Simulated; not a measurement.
## Does relaxation matter for the field gradients of Sc2Si2O7?

Start: an entry of the Crystallography Open Database (COD), taken as it stands.

Space group C2/m (No. 12); a = 6.5600, b = 8.5800, c = 4.7400 Å, β = 103.13°.

```
site  Wyckoff  site symmetry       x       y       z
  Sc       4h              2  0.5000  0.8000  0.5000
  Si       4i              m  0.2220  0.0000  0.9360
  O5       2a            2/m  0.0000  0.0000  0.0000
  O6       4i              m  0.4030  0.0000  0.2330
  O8       8j              1  0.2500  0.1500  0.7310
```

One atom of each set is listed; the run and its k-mesh use a cell of 11 atoms with edges of 5.40, 5.40, 4.74 Å.

Method: Kohn–Sham DFT, PBE, plane waves and PAW (field gradients read without the response of the frozen cores, which leaves them typically 4 to 6 % off), scalar-relativistic, 420 eV cutoff, Γ-centred 5×5×5 k-points, Fermi–Dirac smearing 0.02 eV.

The largest force at the start is 4.3 eV/Å. Relaxing the ions at fixed cell moves them by 0.143 Å at most (atom 3, Si) and 0.114 Å rms.

| site | moved (Å) | first shell before | first shell after | V_zz before (10²¹ V/m²) | η before |
| --- | --- | --- | --- | --- | --- |
| Sc | 0.090 | 6 O at 2.14–2.21 Å | 6 O at 2.10–2.21 Å | 3.00 | 0.39 |
| Si | 0.143 | 4 O at 1.55–1.65 Å | 4 O at 1.62–1.65 Å | 1.49 | 0.36 |
| O5 | 0.000 | 2 Si at 1.55 Å, angle 180° | 2 Si at 1.62 Å, angle 180° | 8.19 | 0.12 |
| O6 | 0.073 | 1 Si at 1.62 Å, 2 Sc at 2.14 Å | 1 Si at 1.65 Å, 2 Sc at 2.11 Å | -5.79 | 0.74 |
| O8 | 0.138 | 1 Si at 1.65 Å, 2 Sc at 2.17–2.21 Å | 1 Si at 1.65 Å, 2 Sc at 2.10–2.21 Å | 5.67 | 0.39 |

Q: How do the gradients change?

A: 

```
site  V_zz after  η after  change of V_zz
  Sc        3.90     0.38           +0.90
  Si        1.83     0.35               –
  O5       10.08     0.13           +1.89
  O6        6.09     0.83               –
  O8        5.25     0.41           -0.42
```

The largest change of V_zz along a kept axis is on O5, from 8.19 to 10.08. In per cent, |V_zz| changes by +30 on Sc, -7 to +23 on O (all sites that start above 0.5, bar those whose gradient vanishes or changes sign or whose main axis turns by over 40°). On O6, Si the largest principal value lies along another axis in the second run, so the two V_zz can't be compared directly. Forces this large mark an entry whose positions are poorly determined or wrongly transcribed.

Before: The database positions are far from the calculated equilibrium, so these values describe the entry as written and may be far from the real compound's.
After: The database positions were far from equilibrium, so the relaxed structure may not be the compound's real one.

Time and hardware: of two timed runs behind this (inputs of 11 atoms), the shorter took 5.8 s of wall time and the longer 26 s, on one thread of AMD EPYC 9R45 (Zen 5). Launch command: `dft run input.yaml --threads 1 --pin off --max-ram 3072MiB --backend cpu --events-out ev --progress --plain --runs-dir out`. The hosts were shared with other jobs. The program was a development build.
